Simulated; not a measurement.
A calculation with the program of Ca2Bi (ASE script, Cartesian positions):

run.py

```python
import json

import ase.io
import numpy as np
from ase.calculators.calculator import CalculationFailed, Calculator
from ase.stress import full_3x3_to_voigt_6_stress
from ase.units import GPa

import dft as az

class DftCalculator(Calculator):
    implemented_properties = ["energy", "free_energy", "forces", "stress", "magmom"]

    def calculate(self, atoms, properties, system_changes):
        super().calculate(atoms, properties, system_changes)
        structure = atoms.copy()
        structure.set_constraint()
        structure.set_momenta(None)
        structure.set_masses(None)
        outcome = (
            az.Crystal.from_ase(structure)
            .calculation()
            .basis(xc_grid=2)
            .kpoints(8, 8, 8)
            .functional("pbe", dispersion="d4")
            .pseudopotentials(kind="paw")
            .spin("collinear")
            .scf(tolerance=2e-10)
            .occupations(method="gaussian", width=0.05)
            .forces()
            .stress()
            .run(threads=2)
        )
        if not outcome.report["converged"]:
            raise CalculationFailed("SCF not converged")
        report = outcome.report
        self.results = {
            "free_energy": report["lagrangian_ev"],
            "energy": report["lagrangian_ev"],
            "forces": np.array(report["forces_ev_ang"]),
            "stress": -GPa * full_3x3_to_voigt_6_stress(report["stress_gpa"]),
            "magmom": report["magnetization_mub"],
        }

np.set_printoptions(precision=5, suppress=True, linewidth=110)
atoms = ase.io.read("Ca2Bi.xyz")
atoms.set_initial_magnetic_moments([0.5, 0.5, 0.0, 0.0, 0.0, 0.0])
atoms.calc = DftCalculator()
print(f"free energy {atoms.get_potential_energy():.6f} eV")
print("forces (eV/A)", atoms.get_forces(), sep="\n")
print("stress (GPa, Voigt, tension positive)", atoms.get_stress() / GPa, sep="\n")
print(f"moment {atoms.get_magnetic_moment():.4f} muB")
```

Contents of Ca2Bi.xyz:

```xyz
6
Lattice="-2.3600000000 2.3600000000 8.2700000000 2.3600000000 -2.3600000000 8.2700000000 2.3600000000 2.3600000000 -8.2700000000" Properties=species:S:1:pos:R:3 pbc="T T T"
Bi     0.0000000000      0.0000000000     14.2244000000
Bi     0.0000000000      0.0000000000      2.3156000000
Ca     0.0000000000      0.0000000000     11.0156400000
Ca     0.0000000000      0.0000000000      5.5243600000
Ca     2.3600000000      0.0000000000      0.0000000000
Ca     0.0000000000      2.3600000000      0.0000000000
```

Potentials or basis: built-in PAW.

Launch:

```console
$ python run.py
```

**Question.** Write the same calculation in another form: native input, structure typed inline.

**Answer.** As run:

Contents of input.yaml:

```yaml
crystal:
  lattice:
    - [-2.36, 2.36, 8.27]
    - [2.36, -2.36, 8.27]
    - [2.36, 2.36, -8.27]
  atoms:
    - { symbol: Bi, position: [0.86, 0.86, 0.0], spin: 0.5 }
    - { symbol: Bi, position: [0.14, 0.14, 0.0], spin: 0.5 }
    - { symbol: Ca, position: [0.666, 0.666, 0.0] }
    - { symbol: Ca, position: [0.334, 0.334, 0.0] }
    - { symbol: Ca, position: [0.0, 0.5, 0.5] }
    - { symbol: Ca, position: [0.5, 0.0, 0.5] }
hamiltonian:
  xc: pbe
  pseudopotentials: { kind: paw }
  dispersion: d4
magnetization:
  spin_polarized: true
kpoints:
  mp_grid: { grid: [8, 8, 8] }
scf:
  occupations: { method: gaussian, width: 0.05 }
output:
  forces: true
  stress: true
  eigenvalues: true
```

Potentials or basis: built-in PAW.

The run is started by

```console
$ dft run input.yaml --threads 2 --pin off --max-ram 5120MiB --backend cpu --events-out ev --progress --plain --runs-dir out
```

Both were run:

|  | ASE script, Cartesian positions | native input, structure typed inline |
| --- | --- | --- |
| Pressure | 2.2 GPa | 2.2 GPa |
| Largest force | 0.476 eV/Å | 0.476 eV/Å |
| Net moment | 0.00 μB per cell | 0.00 μB per cell |
| Absolute moment | 0.00 μB per cell | 0.00 μB per cell |

Keys that steer only the numerical path or the files written may differ.

Caveat: spin-orbit coupling is left out, which moves the levels of the heavy elements; pairwise dispersion overbinds metals, which lowers pressure and volume; the starting moments weren't kept.

Time and hardware: two timed runs behind this (PBE+D4 single point; inputs of 6 atoms) took 49 s of wall time each, on 2 threads of Arm Neoverse V1. The hosts were shared, so the times are rough. The program was a development build.
